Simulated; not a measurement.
## TaTi under changes of volume

One of the cells (17.573 Å³/atom); the others are scaled copies at fixed shape and fractional positions:

```
Ta Ti
1.0
     1.63288   -2.29749    0.00000
     1.63288    2.29749    0.00000
     0.00000    0.00000    4.68413
Ta Ti
1 1
Cartesian
  0.0000 0.0000 0.0000
  1.6329 0.0000 2.3421
```

The cell comes from a database or a generator and needn't be the stable form of this composition.

| Item | Value |
| --- | --- |
| Program | unnamed code |
| Functional | r2SCAN |
| Potentials or basis | built-in PAW |
| Cutoff | 500 eV (not typed: the program's choice for these potentials) |
| k mesh | 10 × 10 × 6 |
| Occupations | fermi-dirac, width 0.05 eV |
| Spin | no spin polarisation |

```csv
volume (Å³/atom),energy over the lowest point (meV/atom),pressure (GPa)
16.518,33.66,10.6
16.870,?,?
17.221,3.56,3.3
17.573,0.00,0.0
17.924,3.36,-3.0
18.276,13.08,-5.8
18.627,28.62,-8.3
```

Q: What does the run at 16.870 Å³/atom give?

A: Energy over the lowest point 14.57 meV/atom; pressure 6.8 GPa.

Worked out: A Birch-Murnaghan fit of order 3 (a polynomial in V^(-2/3)) to the other rows has its minimum at 17.57 Å³/atom with B0 = V·E''(V) = 157 GPa and B' = 3.0 at fixed shape and positions, which overstates the stiffness. It gives 14.54 meV/atom at 16.870 Å³/atom, against the run's 14.57, and -dE/dV = 6.8 GPa, against 6.8.

Energies are extrapolated to zero smearing.

Caveats: the PAW data sets come from PBE, with cores solved anew for the run's functional, which leaves a small shift of forces and pressure.

Time and hardware: 7 timed runs behind this (r2SCAN single point; inputs of 2 atoms) needed 7.7 to 10 s of wall time each (median 7.9 s), on 2 threads of Arm Neoverse N1. Launch command: `dft run input.yaml --threads 2 --pin off --max-ram 5632MiB --backend cpu --events-out ev --progress --plain --runs-dir out`. The hosts were shared with other jobs. The program was a development build.
